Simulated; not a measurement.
## GaN: an alloy series on one sublattice

GaN, P6_3mc, a = 3.183 Å, c = 5.184 Å. The program: r2SCAN, PAW, 500 eV, Γ-centred 6×6×6 mesh on 16 atoms, Gaussian smearing 0.02 eV; no spin polarisation. Al replaces Ga on a share x of its sites in ordered cells of 16 atoms, relaxed within their symmetry; both ends keep this structure, and each row is the lowest of the orders tried at that x (1 to 2). The mixing energy is per mixed site over the two ends.

```
    x mixing energy (meV/site) V (Å³/atom)
0.000                       0.0       11.371
0.250                         ?            ?
0.500                       7.4       10.884
0.750                       4.6       10.646
0.875                       4.1       10.526
1.000                       0.0       10.404
```

Question: Fit the regular-solution form ΔH = Ω x(1 − x), and V = the straight line between the end volumes + b x(1 − x), to the other rows and predict the missing row.

Answer: With w = x(1 − x): x = 0.500, w = 0.2500, ΔH/w = 30, excess volume -0.003; x = 0.750, w = 0.1875, ΔH/w = 25, excess volume 0.000; x = 0.875, w = 0.1094, ΔH/w = 37, excess volume 0.001. Least squares through zero (Σ w·y / Σ w²) gives Ω = 28.84 meV and b = -0.006432 Å³. ΔH/w isn't constant, so Ω is only an average. At face value a random solution would unmix below Ω/2k_B = 170 K. The orders tried at one x differ by up to 3 meV/site, and taking the lowest tends to put Ω under a random alloy's. At x = 0.250, w = 0.1875: ΔH = 5.4 meV/site and V = 11.128 Å³/atom (computed 11.129). The run gave 5.8 meV/site, so the fit is 0.4 meV/site too low, within the rms miss on the fitted rows (0.7 meV/site): the form describes this series only roughly.

The computed energies at x = 0.250 and 0.750 differ by 1.2 meV/site, which can't be told from the effect of order: the orders tried at one x differ by up to 3 meV/site.

Cost: 7 runs of about 40 core-minutes in all, on Arm Neoverse V2 (shared hosts).